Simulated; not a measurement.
# MnRh under changes of volume

One of the cells (14.103 Å³/atom); the others are scaled copies at fixed shape and fractional positions:

```xyz
2
Lattice="3.0440 0.0000 0.0000 0.0000 3.0440 0.0000 0.0000 0.0000 3.0440" Properties=species:S:1:pos:R:3 pbc="T T T"
Rh    1.5220    1.5220    1.5220
Mn    0.0000    0.0000    0.0000
```

- Program: an electronic-structure code
- Functional: r2SCAN
- Potentials or basis: all-electron LAPW, scalar-relativistic
- Cutoff: 277 eV (chosen from the basis error)
- Basis error allowed: 0.001 eV/atom
- k mesh: 9 × 9 × 9
- Occupations: fermi-dirac, width 0.05 eV
- Spin: collinear spin, ferromagnetic start
- Starting moments: [0.6, 4.0] μB

```csv
volume (Å³/atom),energy over the lowest point (meV/atom),pressure (GPa),moment (μB per cell)
13.257,?,?,?
13.539,2.92,3.9,4.10
13.821,0.00,-0.2,4.12
14.103,3.87,-3.7,4.14
14.385,13.48,-6.7,4.17
14.667,27.87,-9.3,4.22
14.949,46.41,-11.4,4.28
```

**Question.** What does the run at 13.257 Å³/atom give?

**Answer.** Energy over the lowest point 13.63 meV/atom; pressure 8.6 GPa; moment 4.10 μB per cell.

Worked out: A Birch-Murnaghan fit of order 3 (a polynomial in V^(-2/3)) to the other rows has its minimum at 13.79 Å³/atom with B0 = V·E''(V) = 190 GPa and B' = 6.9. It gives 13.76 meV/atom at 13.257 Å³/atom, against the run's 13.63, and -dE/dV = 8.7 GPa, against 8.6. A parabola through the other rows of the moment, of slope -0.0172 μB per Å³/atom there, extrapolates to 4.10 μB, against the run's 4.10.

Energies are extrapolated to zero smearing.

Timing: 7 timed runs behind this (r2SCAN single point; inputs of 2 atoms) took 32 to 36 s of wall time each (median 33 s), on 2 threads of Arm Neoverse V2. Launch command: `dft run input.yaml --threads 2 --pin off --max-ram 6144MiB --backend cpu --events-out ev --progress --plain --runs-dir out`. The hosts were shared with other jobs. The program was a development build.
